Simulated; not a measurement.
Runs of the program on VSe2. The structure is trigonal, space group P-3m1 (No. 164). The conventional cell has a = 3.355 Å, b = 3.355 Å, c = 6.134 Å, α = 90.00°, β = 90.00°, γ = 120.00°. Se (site symmetry 3m) has 3 V at 2.47 Å as nearest neighbours. Around V (site symmetry -3m) lie 6 Se at 2.47 Å.

```tsv
task	level	spin	U	cutoff (eV)	basis error allowed	gap on the mesh (eV)	pressure (GPa)	moment (μB)	largest force (eV/Å)
single point	PBEsol	collinear, ferromagnetic start	-	293	0.001 eV/atom	none	-1.6	0.62	0.13
density of states	PBEsol+U	collinear, ferromagnetic start	V d U = 8 eV	270	0.002 eV/atom	none	(c)	2.45	2.28
density of states	PBEsol+U	collinear, ferromagnetic start	V d U = 6 eV	270	0.002 eV/atom	none	(a)	1.66	1.17
single point	PBEsol	off	-	270	0.002 eV/atom	none	-2.3	-	0.13
density of states	PBEsol	collinear, ferromagnetic start	-	270	0.002 eV/atom	none	-1.6	0.62	0.13
band structure	LDA	collinear, ferromagnetic start	-	270	0.002 eV/atom	-	(b)	0.00	0.08
```

Alike in all rows: potentials or basis all-electron LAPW, scalar-relativistic; cell as given; k mesh 9 × 9 × 5; smearing fermi-dirac 0.05 eV.

Task: Estimate the missing entries.

Result: (a) 10.5; (b) -5.0; (c) 15.4.

Caveats: this functional lacks dispersion, which binds the layers, so the pressure and a relaxed spacing across them are unreliable (some runs); the magnetic state may not be the lowest (some runs); U is the effective U less J, on atomic orbitals that reach past the spheres (some runs); forces of over 1 eV/Å show positions far from the minimum, so gaps and moduli don't describe the material at rest (some runs).

A k mesh can miss the band edges, and the runs leave out spin-orbit coupling on Se.

A gap of «none» marks a metal or a gap under the smearing width.

Not every run made on this cell is shown here.

Timing: 6 timed runs behind this (inputs of 3 atoms) needed 17 s to 1.9 min of wall time each (median 32 s), on 4 threads of various Arm Neoverse and Intel Xeon processors. Of these: PBEsol single point (2 runs), 22 s each; LDA band structure, 42 s. Launch command: `dft run input.yaml --threads 4 --pin off --max-ram 12288MiB --backend cpu --events-out ev --progress --plain --runs-dir out`. This isn't a like-for-like benchmark. The hosts were shared, so the times are rough. The program was a development build.
